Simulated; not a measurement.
# NaFeN (C2/m): convergence with wavefunction cutoff

Aim: find how far wavefunction cutoff must go before the results for NaFeN settle, at PBE. This setting moves, with any that are tied to it; all else stays.

All numbers are computed with an electronic-structure code; they aren't measurements. Logs are shortened: lines on timing, memory, paths and dates and some standing lists are left out, and cuts for length are marked.

### Step 1. The structure

It takes space group C2/m (No. 12, monoclinic). Conventional cell: a = 7.765 Å, b = 6.643 Å, c = 3.470 Å, α = 90.00°, β = 90.05°, γ = 90.00°. Fe (site symmetry 2) is surrounded by 2 N at 1.75 Å. Na (site symmetry m) is surrounded by 4 N at 2.54 to 2.63 Å. Around N (site symmetry 2) lie 2 Fe at 1.75 Å.

The cell comes from a database or a generator and needn't be the stable form of this composition.

### Step 2. With wavefunction cutoff 400 eV

File input.yaml:

```yaml
crystal:
  lattice:
    - [3.8827035621, -3.321648, 0.0]
    - [3.8827035621, 3.321648, 0.0]
    - [-0.0031738237, 0.0, 3.4695288921]
  atoms:
    - { symbol: Fe, position: [0.826666, 0.173334, 0.0], spin: 3.0 }
    - { symbol: Fe, position: [0.173334, 0.826666, 0.0], spin: 3.0 }
    - { symbol: Na, position: [0.713731, 0.713731, 0.497078] }
    - { symbol: Na, position: [0.286269, 0.286269, 0.502922] }
    - { symbol: "N", position: [0.21068, 0.78932, 0.5] }
    - { symbol: "N", position: [0.78932, 0.21068, 0.5] }
hamiltonian:
  xc: pbe
  pseudopotentials: { kind: nc, accuracy: standard }
magnetization:
  spin_polarized: true
kpoints:
  mp_grid: { grid: [5, 5, 7] }
scf:
  occupations: { method: gaussian, width: 0.05 }
output:
  forces: true
  stress: true
  eigenvalues: true
basis:
  ecutwfc: "400 eV"
```

Potentials or basis: PseudoDojo standard (PBE files).

Started as:

```
$ dft run input.yaml --threads 2 --pin off --max-ram 5632MiB --backend cpu --events-out ev --progress --plain --runs-dir out
```

It took 14 s on 2 threads of Arm Neoverse V2, shared host; peak memory 0.44 GiB.

What came out:

```yaml
Free_energy: -9598.1267 eV
Pressure: -17.2 GPa
Largest_force: 4.160 eV/Å
Band_gap_on_the_k_mesh: none (metal or under the smearing width)
Net_moment: 2.89 μB per cell
Absolute_moment: 3.35 μB per cell
Site_moments: Fe +1.12; Na -0.00; N -0.07 μB
```

### Step 3. With wavefunction cutoff 500 eV

input.yaml, as its differences from that of step 2:

```diff
@@ -26,2 +26,2 @@
 basis:
-  ecutwfc: "400 eV"
+  ecutwfc: "500 eV"
```

Potentials or basis: PseudoDojo standard (PBE files).

Started as:

```
$ dft run input.yaml --threads 2 --pin off --max-ram 5632MiB --backend cpu --events-out ev --progress --plain --runs-dir out
```

Wall time 17 s (2 threads of Arm Neoverse V2, shared host); peak memory 0.52 GiB.

What came out:

| Quantity | Value |
| --- | --- |
| Free energy | -9745.8867 eV |
| Pressure | -3.9 GPa |
| Largest force | 1.054 eV/Å |
| Band gap on the k mesh | none (metal or under the smearing width) |
| Net moment | 3.12 μB per cell |
| Absolute moment | 3.60 μB per cell |
| Site moments | Fe +1.28; Na -0.00; N -0.07 μB |

### Step 4. With wavefunction cutoff 600 eV

input.yaml, as its differences from that of step 3:

```diff
@@ -26,2 +26,2 @@
 basis:
-  ecutwfc: "500 eV"
+  ecutwfc: "600 eV"
```

Started as:

```
$ dft run input.yaml --threads 2 --pin off --max-ram 5632MiB --backend cpu --events-out ev --progress --plain --runs-dir out
```

Run time: 25 s. Hardware: 2 threads of Arm Neoverse V2, shared host; peak memory 0.6 GiB.

What came out:

```
Free energy            : -9819.8750 eV
Pressure               : -7.3 GPa
Largest force          : 0.990 eV/Å
Band gap on the k mesh : none (metal or under the smearing width)
Net moment             : 3.18 μB per cell
Absolute moment        : 3.72 μB per cell
Site moments           : Fe +1.35; Na -0.00; N -0.08 μB
```

### Step 5. With wavefunction cutoff 700 eV

input.yaml, as its differences from that of step 4:

```diff
@@ -26,2 +26,2 @@
 basis:
-  ecutwfc: "600 eV"
+  ecutwfc: "700 eV"
```

Started as:

```
$ dft run input.yaml --threads 2 --pin off --max-ram 5632MiB --backend cpu --events-out ev --progress --plain --runs-dir out
```

It took 26 s on 2 threads of Arm Neoverse V2, shared host; peak memory 0.68 GiB.

What came out:

| Property | Result |
| --- | --- |
| Free energy | -9853.5059 eV |
| Pressure | -3.2 GPa |
| Largest force | 0.322 eV/Å |
| Band gap on the k mesh | none (metal or under the smearing width) |
| Net moment | 3.36 μB per cell |
| Absolute moment | 3.94 μB per cell |
| Site moments | Fe +1.46; Na -0.01; N -0.08 μB |

### Step 6. With wavefunction cutoff 850 eV

input.yaml, as its differences from that of step 5:

```diff
@@ -26,2 +26,2 @@
 basis:
-  ecutwfc: "700 eV"
+  ecutwfc: "850 eV"
```

Potentials or basis: PseudoDojo standard (PBE files).

Started as:

```
$ dft run input.yaml --threads 2 --pin off --max-ram 5632MiB --backend cpu --events-out ev --progress --plain --runs-dir out
```

It took 30 s on 2 threads of Arm Neoverse V2, shared host; peak memory 0.83 GiB.

It converged, with:

| Quantity | Value |
| --- | --- |
| Free energy | -9870.1135 eV |
| Pressure | -0.3 GPa |
| Largest force | 0.129 eV/Å |
| Band gap on the k mesh | none (metal or under the smearing width) |
| Net moment | 3.41 μB per cell |
| Absolute moment | 3.99 μB per cell |
| Site moments | Fe +1.50; Na -0.01; N -0.08 μB |

### Step 7. With wavefunction cutoff 1000 eV

input.yaml, as its differences from that of step 6:

```diff
@@ -26,2 +26,2 @@
 basis:
-  ecutwfc: "850 eV"
+  ecutwfc: "1000 eV"
```

Started as:

```
$ dft run input.yaml --threads 2 --pin off --max-ram 5632MiB --backend cpu --events-out ev --progress --plain --runs-dir out
```

It took 38 s on 2 threads of Arm Neoverse V2, shared host; peak memory 0.99 GiB.

It converged, with:

```yaml
Free_energy: -9872.9513 eV
Pressure: -0.2 GPa
Largest_force: 0.118 eV/Å
Band_gap_on_the_k_mesh: none (metal or under the smearing width)
Net_moment: 3.42 μB per cell
Absolute_moment: 4.00 μB per cell
Site_moments: Fe +1.51; Na -0.01; N -0.08 μB
```

### Step 8. With wavefunction cutoff 1200 eV

input.yaml, as its differences from that of step 7:

```diff
@@ -26,2 +26,2 @@
 basis:
-  ecutwfc: "1000 eV"
+  ecutwfc: "1200 eV"
```

Started as:

```
$ dft run input.yaml --threads 2 --pin off --max-ram 5632MiB --backend cpu --events-out ev --progress --plain --runs-dir out
```

It took 47 s on 2 threads of Arm Neoverse V2, shared host; peak memory 1.2 GiB.

Results (log left out):

```yaml
Free_energy: -9873.2256 eV
Pressure: -0.1 GPa
Largest_force: 0.111 eV/Å
Band_gap_on_the_k_mesh: none (metal or under the smearing width)
Net_moment: 3.41 μB per cell
Absolute_moment: 4.00 μB per cell
Site_moments: Fe +1.51; Na -0.01; N -0.08 μB
```

### Step 9. With wavefunction cutoff 1400 eV

input.yaml, as its differences from that of step 8:

```diff
@@ -26,2 +26,2 @@
 basis:
-  ecutwfc: "1200 eV"
+  ecutwfc: "1400 eV"
```

Potentials or basis: PseudoDojo standard (PBE files).

Started as:

```
$ dft run input.yaml --threads 2 --pin off --max-ram 5632MiB --backend cpu --events-out ev --progress --plain --runs-dir out
```

Wall time 76 s (2 threads of Arm Neoverse V2, shared host); peak memory 1.5 GiB.

Results (log left out):

```yaml
Free_energy: -9873.2285 eV
Pressure: -0.1 GPa
Largest_force: 0.111 eV/Å
Band_gap_on_the_k_mesh: none (metal or under the smearing width)
Net_moment: 3.41 μB per cell
Absolute_moment: 4.00 μB per cell
Site_moments: Fe +1.51; Na -0.01; N -0.08 μB
```

### Step 10. With wavefunction cutoff 1700 eV

input.yaml, as its differences from that of step 9:

```diff
@@ -26,2 +26,2 @@
 basis:
-  ecutwfc: "1400 eV"
+  ecutwfc: "1700 eV"
```

Potentials or basis: PseudoDojo standard (PBE files).

Started as:

```
$ dft run input.yaml --threads 2 --pin off --max-ram 5632MiB --backend cpu --events-out ev --progress --plain --runs-dir out
```

The log of the run:

```text
Warning: RAYON_NUM_THREADS=2 ignored (pool sized by the plan → 2); use --threads N
Engine: dft, aarch64-unknown-linux-gnu
Pseudopotentials: kind: nc
Pseudopotential: Fe, nc, valence charge 16, recommended cutoff 1224.512381 eV (normal), Fe.nc.paw (PseudoDojo's, or run here from an input of PseudoDojo's; its table is named by hamiltonian.pseudopotentials.accuracy)
Pseudopotential: Na, nc, valence charge 9, recommended cutoff 1197.300995 eV (normal), Na.nc.paw (PseudoDojo's, or run here from an input of PseudoDojo's; its table is named by hamiltonian.pseudopotentials.accuracy)
Pseudopotential: N, nc, valence charge 5, recommended cutoff 1142.878222 eV (normal), N.nc.paw (PseudoDojo's, or run here from an input of PseudoDojo's; its table is named by hamiltonian.pseudopotentials.accuracy)
Functional definition: PBE
  parameter kappa = 0.804
  parameter beta = 0.06672455060314922
  exchange = pbe_x(kappa = kappa, mu = beta*pi^2/3)
  correlation = pbe_c(beta = beta)
Crystal: 6 atoms, lattice volume = 89.493 Å³
Basis set: ecut = 1700 eV, 14199 PW (Γ), exchange–correlation on 144×144×96 points (8 copies of the dense FFT grid, shifted against one another)
Bands: 40, of which v1, the nominal top of the filled ones, is band 30 counted from 1 (29 counted from 0)
Symmetry: 4 space group operations
Space group: C2/m (ITA 12), of the structure as read, at distance tolerance 4.5e-5 Å
Magnetic group: BNS 12.58 (UNI 65), of the structure as read, at distance tolerance 4.5e-5 Å
k-points: 54 of 175
Non-local potential: Fe, projectors of the file, l = 0: 2, l = 1: 2, l = 2: 2
Non-local potential: Na, projectors of the file, l = 0: 2, l = 1: 2
Non-local potential: N, projectors of the file, l = 0: 2, l = 1: 2
Initial density: superposition of atomic densities (chi_scale 0.1, normalization cell, long waves kept (reshape's long-wave potential 0.04 eV rms))
Starting moments: Σ|m| = 6 μB on 2 of 6 sites
Initial wavefunctions: pseudopotential atomic-orbital guess
Functional: x = pbe(κ = 0.804, μ = 0.2195149727645171), c = pbe(β = 0.06672455060314922)
SCF iter   1: F=—  HF=-9873.826912 eV  |F-HF|=—  |Δ(HF+E_count)|=         —  Δρ=7.99e-2 (↑6.93e-2 ↓7.99e-2)  dr2=3.24e0  dr2_m=3.35e0  M=4.006 μB ∫|m|=4.490 μB  β_m=0.30  ethr=3.10e-3  ⟨swp⟩=6.1  Hψ=16988  notcnv=0  defer=2
preconditioner: auto → Kerker (q_TF=auto, 2.552 Å⁻¹)  [metal: Δε(μ)=0.018 eV  Ē_g=8.592 eV  σ=0.050 eV  W_gap=0.21  n_scr=26 (ndim 8)  ℏωp=20.8 eV  f_vac=0.000  D(μ)=3.80/eV (n_scr^D=34)]
spin=Collinear: Kerker preconditioning applied to the charge; magnetization (m = ρ↑ − ρ↓) channel mixes plain (no charge-response kernel on spin).
SCF iter   2: F=—  HF=-9873.454360 eV  |F-HF|=—  |Δ(HF+E_count)|=   3.73e-1  Δρ=5.42e-2 (↑5.42e-2 ↓5.15e-2)  dr2=1.44e0  dr2_m=1.77e0  M=3.999 μB ∫|m|=4.513 μB  β_m=0.30  ethr=3.10e-3  ⟨swp⟩=1.5  Hψ=5298  notcnv=0  defer=95
spin-set hold released at iteration 2 (site moments show no strong build): the magnetisation degrees of freedom join the quasi-Newton model from the next iteration; the mixer history was kept
SCF iter   3: F=—  HF=-9873.128955 eV  |F-HF|=—  |Δ(HF+E_count)|=   3.25e-1  Δρ=3.74e-2 (↑3.70e-2 ↓3.74e-2)  dr2=3.49e-1  dr2_m=1.06e0  M=3.815 μB ∫|m|=4.411 μB  β_m=0.15  ethr=2.40e-3  ⟨swp⟩=2.2  Hψ=7198  notcnv=0  defer=295
SCF iter   4: F=—  HF=-9873.160993 eV  |F-HF|=—  |Δ(HF+E_count)|=   3.20e-2  Δρ=2.71e-2 (↑2.71e-2 ↓2.45e-2)  dr2=1.56e-1  dr2_m=4.98e-1  M=3.728 μB ∫|m|=4.359 μB  β_m=0.51  ethr=5.82e-4  ⟨swp⟩=2.3  Hψ=5503  notcnv=0  defer=345
SCF iter   5: F=—  HF=-9873.224477 eV  |F-HF|=—  |Δ(HF+E_count)|=   6.35e-2  Δρ=4.34e-3 (↑4.12e-3 ↓4.34e-3)  dr2=2.62e-2  dr2_m=1.07e-2  M=3.521 μB ∫|m|=4.162 μB  β_m=0.78  ethr=2.60e-4  ⟨swp⟩=2.6  Hψ=7251  notcnv=0  defer=361
SCF iter   6: F=—  HF=-9873.227082 eV  |F-HF|=—  |Δ(HF+E_count)|=   2.60e-3  Δρ=2.53e-3 (↑2.53e-3 ↓1.77e-3)  dr2=6.32e-3  dr2_m=2.72e-3  M=3.457 μB ∫|m|=4.088 μB  β_m=0.89  ethr=4.37e-5  ⟨swp⟩=2.1  Hψ=5647  notcnv=0  defer=368
SCF iter   7: F=—  HF=-9873.229526 eV  |F-HF|=—  |Δ(HF+E_count)|=   2.44e-3  Δρ=8.18e-4 (↑8.18e-4 ↓5.49e-4)  dr2=1.52e-3  dr2_m=8.33e-5  M=3.416 μB ∫|m|=4.012 μB  β_m=0.87  ethr=1.05e-5  ⟨swp⟩=2.5  Hψ=7434  notcnv=0  defer=368
SCF iter   8: F=—  HF=-9873.229452 eV  |F-HF|=—  |Δ(HF+E_count)|=   7.44e-5  Δρ=2.68e-4 (↑1.98e-4 ↓2.68e-4)  dr2=2.59e-4  dr2_m=1.49e-5  M=3.412 μB ∫|m|=4.003 μB  β_m=0.94  ethr=2.53e-6  ⟨swp⟩=2.1  Hψ=5187  notcnv=0  defer=358
SCF iter   9: F=—  HF=-9873.229465 eV  |F-HF|=—  |Δ(HF+E_count)|=   1.28e-5  Δρ=1.06e-4 (↑8.28e-5 ↓1.06e-4)  dr2=4.46e-5  dr2_m=1.29e-6  M=3.413 μB ∫|m|=3.999 μB  β_m=0.97  ethr=4.32e-7  ⟨swp⟩=2.0  Hψ=5284  notcnv=0  defer=358
SCF iter  10: F=—  HF=-9873.229929 eV  |F-HF|=—  |Δ(HF+E_count)|=   4.64e-4  Δρ=4.20e-5 (↑4.20e-5 ↓3.43e-5)  dr2=4.29e-6  dr2_m=6.42e-7  M=3.412 μB ∫|m|=3.997 μB  β_m=0.98  ethr=7.43e-8  ⟨swp⟩=2.1  Hψ=5157  notcnv=0  defer=358
SCF iter  11: F=—  HF=-9873.229930 eV  |F-HF|=—  |Δ(HF+E_count)|=   1.43e-6  Δρ=3.23e-5 (↑1.39e-5 ↓3.23e-5)  dr2=1.63e-6  dr2_m=1.73e-7  M=3.413 μB ∫|m|=3.999 μB  β_m=0.99  ethr=7.16e-9  ⟨swp⟩=2.0  Hψ=5314  notcnv=0  defer=358
SCF iter  12: F=—  HF=-9873.229930 eV  |F-HF|=—  |Δ(HF+E_count)|=   5.05e-8  Δρ=8.36e-6 (↑8.36e-6 ↓6.71e-6)  dr2=1.53e-7  dr2_m=8.32e-9  M=3.413 μB ∫|m|=3.999 μB  β_m=1.00  ethr=2.72e-9  ⟨swp⟩=2.0  Hψ=5139  notcnv=0  defer=358
iter 13 met the thresholds in force, and the SCF goes on: an eigenvalue changes by 0.54 meV, over its tolerance of 0.50 meV (output.eigenvalues, Limitations)
SCF iter  13: F=-9873.229930 eV  HF=-9873.229930 eV  |F-HF|=2.15e-8  |Δ(HF+E_count)|=   1.02e-8  Δρ=4.47e-6 (↑4.47e-6 ↓3.71e-6)  dr2=3.88e-8  dr2_m=7.05e-10  M=3.413 μB ∫|m|=3.999 μB  β_m=0.96  ethr=1.67e-10  ⟨swp⟩=10.7  Hψ=17333  notcnv=0
SCF iter  14: F=-9873.229930 eV  HF=-9873.229930 eV  |F-HF|=8.19e-10  |Δ(HF+E_count)|=  9.79e-10  Δρ=1.08e-6 (↑9.87e-7 ↓1.08e-6)  dr2=3.15e-9  dr2_m=2.29e-10  M=3.413 μB ∫|m|=3.999 μB  ethr=6.47e-11  ⟨swp⟩=2.5  Hψ=12782  notcnv=0
SCF 1 converged in 14 iterations: F = -9873.229930 eV  dr2 = 3.15e-9
SCF converged after 14 iterations
an eigenvalue changed by more than its tolerance at an iteration that met the thresholds in force, so the SCF went on 1 time: the last check found none over its tolerance
Magnetization: 3.4130 μB (31.7065 up, 28.2935 down)
Absolute magnetization: 3.9992 μB (∫|ρ↑−ρ↓|)
Spin contamination: 0.1286 ħ² per cell (⟨S²⟩ above its minimum at these occupations)
Per-site moments (μB) at R_I (Å): [(1.5106930439924875, 0.7228718634826846), (1.5106930439924875, 0.7228718634826846), (-0.005830338685670802, 1.0475385787087463), (-0.00583033868567075, 1.0475385787087463), (-0.0826483345601801, 0.7228718634826846), (-0.08264833456018011, 0.7228718634826846)]
Free energy (F): -9873.229930 eV
Harris-Foulkes:  -9873.229930 eV  (|F-HF|=8.19e-10)
Internal energy: -9873.226363 eV  (E = F + TS)
E sigma→0 (E₀):  -9873.228147 eV
Entropy (-TS):   -0.003567 eV (-0.595 meV/atom)
Fermi energy:    7.299062 eV
--- Per-component energies (eV) ---
  E_band       = -1159.208746
  E_kinetic    = 5007.929175
  E_local      = -10727.384245  (includes V_loc(G=0)·N_el)
  E_nonlocal   = -1222.944541
  E_hartree    = 3708.910959
  E_xc         = -1503.200878
  E_vxc        = -1634.633797  (∫ρ·V_xc dr)
  E_ewald      = -5136.536832
  E_smearing   = -0.003567  (= −TS)
  E_closure    = 0.000000  (closes the sum)
  Σ components = -9873.229930   (vs F -9873.229930, Δ=0.00e0)
--- Forces (eV/Å), atoms counted from 1 ---
  atom   1  Fe     0.00000000     0.06686545     0.00000000
  atom   2  Fe    -0.00000000    -0.06686545     0.00000000
  atom   3  Na     0.00829003    -0.00000000     0.01167319
  atom   4  Na    -0.00829003     0.00000000    -0.01167319
  atom   5  N      0.00000000     0.11105560     0.00000000
  atom   6  N     -0.00000000    -0.11105560     0.00000000
  max |Σ_I F_I| component: 1.73e-18 eV/Å
--- Stress (GPa, compression-positive) ---
        0.055217      -0.000000      -0.021706
       -0.000000       0.123505      -0.000000
       -0.021706      -0.000000      -0.513572
  P = ⅓ Tr σ = -0.1116 GPa (-1.116 kbar)
--- Band table (eV; the first three rows and the last of 108) ---
  k-point 0 ↑: bands = ["-80.8546", "-80.8183", "-47.2163", "-47.1892", "-47.0293", "-46.7889", "-46.7766", "-46.7620", "-44.1604", "-44.1559", "-16.1248", "-16.1247", "-16.1163", "-16.1035", "-16.0733", "-16.0730", "-7.5360", "-6.9118", "3.0625", "3.6178", "3.8614", "4.0632", "4.0937", "4.5516", "4.7019", "4.7689", "4.7795", "5.1501", "5.3145", "5.7116", "5.8751", "6.3113", "7.3097", "8.5440", "9.4860", "11.7655", "12.8304", "13.1642", "15.1588", "15.2436"]
  k-point 1 ↑: bands = ["-80.8546", "-80.8183", "-47.2174", "-47.1903", "-47.0292", "-46.7888", "-46.7765", "-46.7618", "-44.1600", "-44.1555", "-16.1333", "-16.1240", "-16.1237", "-16.1025", "-16.0725", "-16.0723", "-7.3540", "-6.7399", "2.4758", "3.0912", "3.6935", "3.7278", "3.9179", "4.0027", "4.5857", "4.7280", "5.3723", "5.5560", "5.6292", "5.9098", "6.2214", "6.4551", "6.5828", "9.0377", "10.1464", "11.9306", "12.6992", "12.9714", "15.1698", "15.6675"]
  k-point 2 ↑: bands = ["-80.8545", "-80.8183", "-47.2201", "-47.1926", "-47.0289", "-46.7884", "-46.7763", "-46.7614", "-44.1592", "-44.1548", "-16.1522", "-16.1411", "-16.1214", "-16.1002", "-16.0709", "-16.0707", "-6.8920", "-6.3060", "1.6150", "1.9898", "2.7935", "3.1607", "3.1955", "3.9227", "4.6542", "4.8247", "4.8298", "5.8355", "6.0507", "6.4988", "6.7519", "7.4315", "7.5154", "9.1716", "11.0060", "12.1622", "12.1914", "12.3354", "14.6481", "14.9809"]
  k-point 53 ↓: bands = ["-79.0062", "-78.9683", "-45.5755", "-45.5463", "-44.9689", "-44.7080", "-44.6965", "-44.6778", "-44.1617", "-44.1612", "-16.1702", "-16.1687", "-16.1302", "-16.1138", "-16.0745", "-16.0647", "-6.4202", "-6.0599", "1.2928", "1.5406", "2.4988", "2.7713", "3.7859", "4.7680", "5.5192", "6.6511", "6.8171", "7.6164", "7.8470", "8.0423", "8.5209", "8.7833", "9.6442", "9.6809", "9.7242", "10.4625", "14.2499", "15.1955", "15.5082", "15.6092"]
```

It took 1.7 min on 2 threads of Arm Neoverse V2, shared host; peak memory 1.9 GiB.

Results:

```yaml
Free_energy: -9873.2299 eV
Pressure: -0.1 GPa
Largest_force: 0.111 eV/Å
Band_gap_on_the_k_mesh: none (metal or under the smearing width)
Net_moment: 3.41 μB per cell
Absolute_moment: 4.00 μB per cell
Site_moments: Fe +1.51; Na -0.01; N -0.08 μB
```

### Step 11. Result

```tsv
wavefunction cutoff	energy less the tightest run, at zero smearing (meV/atom)	pressure (GPa)	largest force (eV/Å)	absolute moment (μB)	SCF cycles	CPU time (s)	peak memory (GiB)
400 eV	45850.57	-17.16	4.160	3.35	14	28	0.44
500 eV	21223.83	-3.90	1.054	3.60	13	33	0.52
600 eV	8892.60	-7.34	0.990	3.72	14	49	0.6
700 eV	3287.39	-3.24	0.322	3.94	13	51	0.68
850 eV	519.40	-0.31	0.129	3.99	13	58	0.83
1000 eV	46.44	-0.19	0.118	4.00	13	74	0.99
1200 eV	0.73	-0.11	0.111	4.00	13	93	1.2
1400 eV	0.24	-0.11	0.111	4.00	14	150	1.5
1700 eV	0.00	-0.11	0.111	4.00	14	200	1.9
```

Against the tightest run, the energy stays within 1 meV/atom from 1200 eV on; the pressure stays within 0.1 GPa from 1000 eV on; the largest force stays within 0.005 eV/Å from 1200 eV on; the absolute moment stays within 0.02 μB from 850 eV on. The tightest run that finished is the yardstick and may itself not be fully converged.

Caveats: only a ferromagnetic start was run, and an antiferromagnetic order may lie lower in energy.
